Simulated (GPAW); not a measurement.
# ScGa3 (Pm-3m) in GPAW: convergence with smearing width (eV)

Aim: find how far smearing width (eV) must go before the results for ScGa3 settle, at PBE. This setting moves, with any that are tied to it; all else stays.

Everything below comes from runs of GPAW 26.7.0. Logs are shortened: lines on timing, memory, paths and dates and some standing lists are left out, and cuts for length are marked. The log counts tension as positive stress, the text compression.

## (1) The structure

The structure is cubic, space group Pm-3m (No. 221). Conventional cell: a = 4.095 Å, b = 4.095 Å, c = 4.095 Å, α = 90.00°, β = 90.00°, γ = 90.00°. Around Ga (site symmetry 4/mmm) lie 8 Ga at 2.90 Å and 4 Sc at 2.90 Å. Sc (site symmetry m-3m) has 12 Ga at 2.90 Å as nearest neighbours.

## (2) With smearing width (eV) 0.5

run.py reads:

```python
from ase.dft.bandgap import bandgap
from ase.io import read, write
from ase.units import GPa
from gpaw import GPAW, PW

atoms = read('POSCAR')

calc = GPAW(mode=PW(600),
            xc='PBE',
            kpts={'size': (7, 7, 7), 'gamma': True},
            occupations={'name': 'marzari-vanderbilt', 'width': 0.5},
            nbands=22,
            convergence={'density': 1e-05, 'energy': 1e-05},
            maxiter=100,
            txt='gpaw.txt')
atoms.calc = calc
energy = atoms.get_potential_energy()
forces = atoms.get_forces()
stress = atoms.get_stress()
calc.write('gs.gpw')
write('result.traj', atoms)
print(f'Energy: {energy:.6f} eV')
print('Forces (eV/A):')
print(forces.round(4))
print('Stress (GPa):', (stress / GPa).round(3))
print('Fermi level:', round(calc.get_fermi_level(), 4), 'eV')
print(f'Gap: {bandgap(calc)[0]:.4f} eV, direct: {bandgap(calc, direct=True)[0]:.4f} eV')
```

POSCAR reads:

```
ScGa3
1.0
    4.0950000000      0.0000000000      0.0000000000
    0.0000000000      4.0950000000      0.0000000000
    0.0000000000      0.0000000000      4.0950000000
Ga Sc
3 1
Direct
    0.5000000000      0.5000000000      0.0000000000
    0.5000000000      0.0000000000      0.5000000000
    0.0000000000      0.5000000000      0.5000000000
    0.0000000000      0.0000000000      0.0000000000
```

Potentials or basis: GPAW PAW data sets (gpaw-data 1.2.1), pw.

Command:

```console
$ OMP_NUM_THREADS=1 python run.py
```

Wall time 20 s (1 thread of Arm Neoverse V1, shared host); peak memory 0.17 GiB.

Results:

```yaml
Free_energy: -15.3967 eV
Pressure: 1.5 GPa
Band_gap_on_the_k_mesh: none (metal or under the smearing width)
```

## (3) With smearing width (eV) 0.3

Changes to run.py since step 2:

```diff
@@ -10,3 +10,3 @@
             kpts={'size': (7, 7, 7), 'gamma': True},
-            occupations={'name': 'marzari-vanderbilt', 'width': 0.5},
+            occupations={'name': 'marzari-vanderbilt', 'width': 0.3},
             nbands=22,
```

POSCAR is that of step 2.

Potentials or basis: GPAW PAW data sets (gpaw-data 1.2.1), pw.

Command:

```console
$ OMP_NUM_THREADS=1 python run.py
```

Run time: 20 s. Hardware: 1 thread of Arm Neoverse V1, shared host; peak memory 0.17 GiB.

Results:

| Item | Value |
| --- | --- |
| Free energy | -15.3895 eV |
| Pressure | 1.4 GPa |
| Band gap on the k mesh | none (metal or under the smearing width) |

## (4) With smearing width (eV) 0.2

Changes to run.py since step 3:

```diff
@@ -10,3 +10,3 @@
             kpts={'size': (7, 7, 7), 'gamma': True},
-            occupations={'name': 'marzari-vanderbilt', 'width': 0.3},
+            occupations={'name': 'marzari-vanderbilt', 'width': 0.2},
             nbands=22,
```

POSCAR is that of step 3.

Command:

```console
$ OMP_NUM_THREADS=1 python run.py
```

Wall time 20 s (1 thread of Arm Neoverse V1, shared host); peak memory 0.17 GiB.

Results (log left out):

| Quantity | Value |
| --- | --- |
| Free energy | -15.3840 eV |
| Pressure | 1.5 GPa |
| Band gap on the k mesh | none (metal or under the smearing width) |

## (5) With smearing width (eV) 0.15

Changes to run.py since step 4:

```diff
@@ -10,3 +10,3 @@
             kpts={'size': (7, 7, 7), 'gamma': True},
-            occupations={'name': 'marzari-vanderbilt', 'width': 0.2},
+            occupations={'name': 'marzari-vanderbilt', 'width': 0.15},
             nbands=22,
```

POSCAR is that of step 4.

Command:

```console
$ OMP_NUM_THREADS=1 python run.py
```

Run time: 20 s. Hardware: 1 thread of Arm Neoverse V1, shared host; peak memory 0.17 GiB.

The run converged. Its results:

```yaml
Free_energy: -15.3800 eV
Pressure: 1.5 GPa
Band_gap_on_the_k_mesh: none (metal or under the smearing width)
```

## (6) With smearing width (eV) 0.1

Changes to run.py since step 5:

```diff
@@ -10,3 +10,3 @@
             kpts={'size': (7, 7, 7), 'gamma': True},
-            occupations={'name': 'marzari-vanderbilt', 'width': 0.15},
+            occupations={'name': 'marzari-vanderbilt', 'width': 0.1},
             nbands=22,
```

POSCAR is that of step 5.

Potentials or basis: GPAW PAW data sets (gpaw-data 1.2.1), pw.

Command:

```console
$ OMP_NUM_THREADS=1 python run.py
```

It took 20 s on 1 thread of Arm Neoverse V1, shared host; peak memory 0.17 GiB.

Results (log left out):

* Free energy: -15.3756 eV
* Pressure: 1.4 GPa
* Band gap on the k mesh: none (metal or under the smearing width)

## (7) With smearing width (eV) 0.05

Changes to run.py since step 6:

```diff
@@ -10,3 +10,3 @@
             kpts={'size': (7, 7, 7), 'gamma': True},
-            occupations={'name': 'marzari-vanderbilt', 'width': 0.1},
+            occupations={'name': 'marzari-vanderbilt', 'width': 0.05},
             nbands=22,
```

POSCAR is that of step 6.

Command:

```console
$ OMP_NUM_THREADS=1 python run.py
```

Wall time 20 s (1 thread of Arm Neoverse V1, shared host); peak memory 0.17 GiB.

It converged, with:

* Free energy: -15.3711 eV
* Pressure: 1.2 GPa
* Band gap on the k mesh: none (metal or under the smearing width)

## (8) With smearing width (eV) 0.025

Changes to run.py since step 7:

```diff
@@ -10,3 +10,3 @@
             kpts={'size': (7, 7, 7), 'gamma': True},
-            occupations={'name': 'marzari-vanderbilt', 'width': 0.05},
+            occupations={'name': 'marzari-vanderbilt', 'width': 0.025},
             nbands=22,
```

POSCAR is that of step 7.

Command:

```console
$ OMP_NUM_THREADS=1 python run.py
```

It took 21 s on 1 thread of Arm Neoverse V1, shared host; peak memory 0.17 GiB.

It converged, with:

```
Free energy            : -15.3692 eV
Pressure               : 1.1 GPa
Band gap on the k mesh : none (metal or under the smearing width)
```

## (9) With smearing width (eV) 0.01

Changes to run.py since step 8:

```diff
@@ -10,3 +10,3 @@
             kpts={'size': (7, 7, 7), 'gamma': True},
-            occupations={'name': 'marzari-vanderbilt', 'width': 0.025},
+            occupations={'name': 'marzari-vanderbilt', 'width': 0.01},
             nbands=22,
```

POSCAR is that of step 8.

Potentials or basis: GPAW PAW data sets (gpaw-data 1.2.1), pw.

Command:

```console
$ OMP_NUM_THREADS=1 python run.py
```

gpaw.txt:

```text
__  _  _
 | _ |_)|_||  |
 |__||  | ||/\| - 26.7.0

Input parameters:
  mode=PW(ecut=600.0),
  convergence={'density': 1e-05, 'energy': 1e-05},
  kpts=MonkhorstPack(size=(7, 7, 7), gamma=True),
  maxiter=100,
  nbands=22,
  occupations=Occupations(name='marzari-vanderbilt', width=0.01),
  xc=XC(name='PBE')

Diagonalizing LCAO Hamiltonian
Converting LCAO to pw mode
    .---------.
   /|         |
  / |         |
 *  |         |
 |Ga|         |
 |  .---------.
 | /  Ga     /
 |/    Ga   /
 Sc--------*

Atoms  # Å, Bohr magnetons
|   | symbol |        x |        y |        z |    initial magnetic moments |
|---|--------|----------|----------|----------|-----------------------------|
| 0 |     Ga | 2.047500 | 2.047500 | 0.000000 | ( 0.0000,  0.0000,  0.0000) |
| 1 |     Ga | 2.047500 | 0.000000 | 2.047500 | ( 0.0000,  0.0000,  0.0000) |
| 2 |     Ga | 0.000000 | 2.047500 | 2.047500 | ( 0.0000,  0.0000,  0.0000) |
| 3 |     Sc | 0.000000 | 0.000000 | 0.000000 | ( 0.0000,  0.0000,  0.0000) |

Unit cell  # Å
| periodic |        x |        y |        z |  lengths |    angles |
|----------|----------|----------|----------|----------|-----------|
|      yes | 4.095000 | 0.000000 | 0.000000 | 4.095000 | 90.000000 |
|      yes | 0.000000 | 4.095000 | 0.000000 | 4.095000 | 90.000000 |
|      yes | 0.000000 | 0.000000 | 4.095000 | 4.095000 | 90.000000 |

Number of symmetries: 48
Symmetry operations  # r_c * U_cc + t_c -> r_c
|    | kind |            matrix            |
|----|------|------------------------------|
|  0 |  E   |  1, 0, 0,  0, 1, 0,  0, 0, 1 |
|  1 |  σ   |  1, 0, 0,  0, 1, 0,  0, 0,-1 |
|  2 |  σ   |  1, 0, 0,  0, 0, 1,  0, 1, 0 |
|  3 |  C4  |  1, 0, 0,  0, 0, 1,  0,-1, 0 |
|  4 |  C4  |  1, 0, 0,  0, 0,-1,  0, 1, 0 |
|  5 |  σ   |  1, 0, 0,  0, 0,-1,  0,-1, 0 |
|  6 |  σ   |  1, 0, 0,  0,-1, 0,  0, 0, 1 |
|  7 |  C2  |  1, 0, 0,  0,-1, 0,  0, 0,-1 |
|  8 |  σ   |  0, 1, 0,  1, 0, 0,  0, 0, 1 |
|  9 |  C2  |  0, 1, 0,  1, 0, 0,  0, 0,-1 |
| 10 |  C3  |  0, 1, 0,  0, 0, 1,  1, 0, 0 |
| 11 |  S6  |  0, 1, 0,  0, 0, 1, -1, 0, 0 |
| 12 |  S6  |  0, 1, 0,  0, 0,-1,  1, 0, 0 |
| 13 |  C3  |  0, 1, 0,  0, 0,-1, -1, 0, 0 |
| 14 |  C4  |  0, 1, 0, -1, 0, 0,  0, 0, 1 |
| 15 |  S4  |  0, 1, 0, -1, 0, 0,  0, 0,-1 |
| 16 |  C3  |  0, 0, 1,  1, 0, 0,  0, 1, 0 |
| 17 |  S6  |  0, 0, 1,  1, 0, 0,  0,-1, 0 |
| 18 |  σ   |  0, 0, 1,  0, 1, 0,  1, 0, 0 |
| 19 |  C4  |  0, 0, 1,  0, 1, 0, -1, 0, 0 |
| 20 |  C2  |  0, 0, 1,  0,-1, 0,  1, 0, 0 |
| 21 |  S4  |  0, 0, 1,  0,-1, 0, -1, 0, 0 |
| 22 |  S6  |  0, 0, 1, -1, 0, 0,  0, 1, 0 |
| 23 |  C3  |  0, 0, 1, -1, 0, 0,  0,-1, 0 |
| 24 |  S6  |  0, 0,-1,  1, 0, 0,  0, 1, 0 |
| 25 |  C3  |  0, 0,-1,  1, 0, 0,  0,-1, 0 |
| 26 |  C4  |  0, 0,-1,  0, 1, 0,  1, 0, 0 |
| 27 |  σ   |  0, 0,-1,  0, 1, 0, -1, 0, 0 |
| 28 |  S4  |  0, 0,-1,  0,-1, 0,  1, 0, 0 |
| 29 |  C2  |  0, 0,-1,  0,-1, 0, -1, 0, 0 |
| 30 |  C3  |  0, 0,-1, -1, 0, 0,  0, 1, 0 |
| 31 |  S6  |  0, 0,-1, -1, 0, 0,  0,-1, 0 |
| 32 |  C4  |  0,-1, 0,  1, 0, 0,  0, 0, 1 |
| 33 |  S4  |  0,-1, 0,  1, 0, 0,  0, 0,-1 |
| 34 |  S6  |  0,-1, 0,  0, 0, 1,  1, 0, 0 |
| 35 |  C3  |  0,-1, 0,  0, 0, 1, -1, 0, 0 |
| 36 |  C3  |  0,-1, 0,  0, 0,-1,  1, 0, 0 |
| 37 |  S6  |  0,-1, 0,  0, 0,-1, -1, 0, 0 |
| 38 |  σ   |  0,-1, 0, -1, 0, 0,  0, 0, 1 |
| 39 |  C2  |  0,-1, 0, -1, 0, 0,  0, 0,-1 |
| 40 |  σ   | -1, 0, 0,  0, 1, 0,  0, 0, 1 |
| 41 |  C2  | -1, 0, 0,  0, 1, 0,  0, 0,-1 |
| 42 |  C2  | -1, 0, 0,  0, 0, 1,  0, 1, 0 |
| 43 |  S4  | -1, 0, 0,  0, 0, 1,  0,-1, 0 |
| 44 |  S4  | -1, 0, 0,  0, 0,-1,  0, 1, 0 |
| 45 |  C2  | -1, 0, 0,  0, 0,-1,  0,-1, 0 |
| 46 |  C2  | -1, 0, 0,  0,-1, 0,  0, 0, 1 |
| 47 |  i   | -1, 0, 0,  0,-1, 0,  0, 0,-1 |

BZ-sampling:
  Number of BZ points: 343
  Number of IBZ points: 20

  Monkhorst-Pack size: [7, 7, 7]
  Monkhorst-Pack shift: [0, 0, 0]

K-points  # in reciprocal-cell coordinates
|     |                                coordinates |     weight |
|-----|--------------------------------------------|------------|
|   0 | (  0.00000000,   0.00000000,   0.00000000) | 0.00291545 |
|   1 | (  0.14285714,   0.00000000,   0.00000000) | 0.01749271 |
|   2 | (  0.14285714,   0.14285714,   0.00000000) | 0.03498542 |
|   3 | (  0.14285714,   0.14285714,   0.14285714) | 0.02332362 |
|   4 | (  0.28571429,   0.00000000,   0.00000000) | 0.01749271 |
|   5 | (  0.28571429,   0.14285714,   0.00000000) | 0.06997085 |
|   6 | (  0.28571429,   0.14285714,   0.14285714) | 0.06997085 |
|   7 | (  0.28571429,   0.28571429,   0.00000000) | 0.03498542 |
|   8 | (  0.28571429,   0.28571429,   0.14285714) | 0.06997085 |
|   9 | (  0.28571429,   0.28571429,   0.28571429) | 0.02332362 |
| ... |                                            |            |
|  19 | (  0.42857143,   0.42857143,   0.42857143) | 0.02332362 |

Plane wave coefficients: 2308
Cutoff: 600.0 eV

Spin-components: 1 (collinear spins)
Bands:           22
Projectors:      21
Spin-degeneracy: 2
Datatype:        complex128

Parallelization:
  kpt:    1
  domain: 1
  band:   1

Density:
  Valence electrons: 20.0
  Components: 1
  Grid points: [24 24 24]
  Charge: 0.0  # |e|

Potential:
  Grid points: [24 24 24]

species:
  Ga:
    name:    Gallium
    Z:       31.0
    valence: 3
    core:    28
    charge:  0.0  # [|e|]
    compensation charges:
      type: gauss
      rc: 0.37  # [Å]
      lmax: 2
    cutoffs:
      filter: 2.06  # [Å]
      core: 4.17  # [Å]
    projectors
    | kind |    occ | energy [eV] | rcut [Å] |
    |------|--------|-------------|----------|
    |   4s |  2.000 |      -8.945 |    1.164 |
    |   4p |  1.000 |      -2.580 |    1.164 |
    |    s |        |      18.266 |    1.164 |
    |    p |        |      24.631 |    1.164 |
    |    d |        |       0.000 |    1.164 |

    Using partial waves for Ga as LCAO basis

  Sc:
    name:    Scandium
    Z:       21.0
    valence: 11
    core:    10
    charge:  0.0  # [|e|]
    compensation charges:
      type: gauss
      rc: 0.39  # [Å]
      lmax: 2
    cutoffs:
      filter: 2.14  # [Å]
      core: 1.08  # [Å]
    projectors
    | kind |    occ | energy [eV] | rcut [Å] |
    |------|--------|-------------|----------|
    |   3s |  2.000 |     -55.031 |    1.228 |
    |   4s |  2.000 |      -4.183 |    1.228 |
    |   3p |  6.000 |     -33.625 |    1.281 |
    |   4p |  0.000 |      -1.467 |    1.281 |
    |   3d |  1.000 |      -3.233 |    1.196 |
    |    d |        |      23.979 |    1.196 |

    Using partial waves for Sc as LCAO basis

Reference energy: -179442.897707  # eV

eigensolver:
  PPCG
  Converge bands: occupied
  niter=2

density mixing:
  MSR1-Mixer
  Pratt-step length: 0.05
  Maximum mixing coefficient: 0.75
  Old densities: 10
  SVD Regularization: 0.005
  Good broyden scale: 1.0
  Trust region scale: 1.0
  Backstep threshold: 4.0
  History deletion threshold: 6.0
  Fourier metric: weight=20.0, sigma=0.015

occupation numbers:
  Marzari-Vanderbilt:
    width: 0.0100  # eV

poisson solver:
  ecut: 4800.0  # eV

xc functional:
  name: PBE with 2 nearest neighbor stencil

convergence criteria:
- Maximum integral of absolute [dens]ity change: 1e-05 electrons / valence electron
- Maximum [total energy] change in last 3 cyles: 1e-05 eV / valence electron
- Maximum integral of absolute [eigenst]ate change: 4e-08 eV^2 / valence electron
maximum number of iterations: 100

SCF iterations
|iter     | |      energy | eigst |  dens |
|---------|-|-------------|-------|-------|
|iter:   1| |  -15.528695 | +0.19 |       |
|iter:   2| |  -15.503286 | -1.49 | -1.14 |
|iter:   3| |  -15.380381 | -1.64 | -1.18 |
|iter:   4| |  -15.391537 | -2.25 | -1.68 |
|iter:   5| |  -15.369465 | -2.78 | -1.82 |
|iter:   6| |  -15.372087 | -3.60 | -2.27 |
|iter:   7| |  -15.368811 | -3.89 | -2.08 |
|iter:   8| |  -15.368676 | -4.99 | -2.83 |
|iter:   9| |  -15.368675c| -6.37 | -3.68 |
|iter:  10| |  -15.368676c| -7.28 | -4.32 |
|iter:  11| |  -15.368676c| -8.00c| -4.60 |
|iter:  12| |  -15.368676c| -8.96c| -5.36c|

Converged in 12 steps
Energy contributions relative to reference atoms: (reference = -179442.897707)

Energy contributions:
  Kinetic:          33.656702
  Coulomb:         -25.503300
  Zero:              0.194789
  External:          0.000000
  Xc:              -23.716862
  Entropy:          -0.000004
  Spinorbit:         0.000000
  ----------------------------
  Free energy:     -15.368676
  Extrapolated:    -15.368676

dipole moment: (-21.418029, -21.418029, -21.418029)  # |e|*Ang

Fermi level: 7.677
Eigenvalues  # (at kpt = [0.000, 0.000, 0.000])
| band index |      eig [eV] | occ [0-2] |
|------------|---------------|-----------|
|          0 |       -41.623 |     2.000 |
|        ... |               |           |
|          2 |       -20.306 |     2.000 |
|          3 |       -20.306 |     2.000 |
|          4 |        -3.236 |     2.000 |
|          5 |         4.503 |     2.000 |
|          6 |         4.503 |     2.000 |
|          7 |         5.743 |     2.000 |
[... 8 lines left out ...]
|         16 |        12.696 |     0.000 |
|         17 |        12.696 |     0.000 |
|        ... |               |           |
|         21 |        15.949 |     0.000 |

No gap
No difference between direct/indirect transitions

Forces  # eV/Ang
|       x |       y |        z |
|---------|---------|----------|
| 0.00000 | 0.00000 | -0.00000 |  # Ga   0
| 0.00000 | 0.00000 |  0.00000 |  # Ga   1
| 0.00000 | 0.00000 |  0.00000 |  # Ga   2
| 0.00000 | 0.00000 |  0.00000 |  # Sc   3

Stress tensor  # eV/Ang^3
|         x |         y |         z |
|-----------|-----------|-----------|
| -0.006101 |  0.000000 |  0.000000 |
|  0.000000 | -0.006101 |  0.000000 |
|  0.000000 |  0.000000 | -0.006101 |

# Writing to gs.gpw (mode='')
```

Wall time 23 s (1 thread of Arm Neoverse V1, shared host); peak memory 0.17 GiB.

Results:

```yaml
Free_energy: -15.3687 eV
Pressure: 1.0 GPa
Band_gap_on_the_k_mesh: none (metal or under the smearing width)
```

## (10) Summary

| smearing width (eV) | energy less the tightest run, at zero smearing (meV/atom) | pressure (GPa) | SCF cycles | CPU time (s) | peak memory (GiB) |
| --- | --- | --- | --- | --- | --- |
| 0.5 | -7.00 | 1.46 | 10 | 20 | 0.17 |
| 0.3 | -5.20 | 1.45 | 10 | 20 | 0.17 |
| 0.2 | -3.84 | 1.46 | 10 | 20 | 0.17 |
| 0.15 | -2.82 | 1.46 | 10 | 20 | 0.17 |
| 0.1 | -1.72 | 1.39 | 10 | 20 | 0.17 |
| 0.05 | -0.62 | 1.24 | 10 | 20 | 0.17 |
| 0.025 | -0.14 | 1.13 | 11 | 21 | 0.17 |
| 0.01 | 0.00 | 0.98 | 12 | 23 | 0.17 |

Against the tightest run, the energy stays within 1 meV/atom from 0.05 on. Not settled before the last step: the pressure (to 0.1 GPa). Narrower smearing needs a denser k mesh, so at a fixed mesh the narrowest width isn't the most accurate. The tightest run that finished is the yardstick and may itself not be fully converged.

Caveats: this smearing can pin the Fermi level at a band edge.
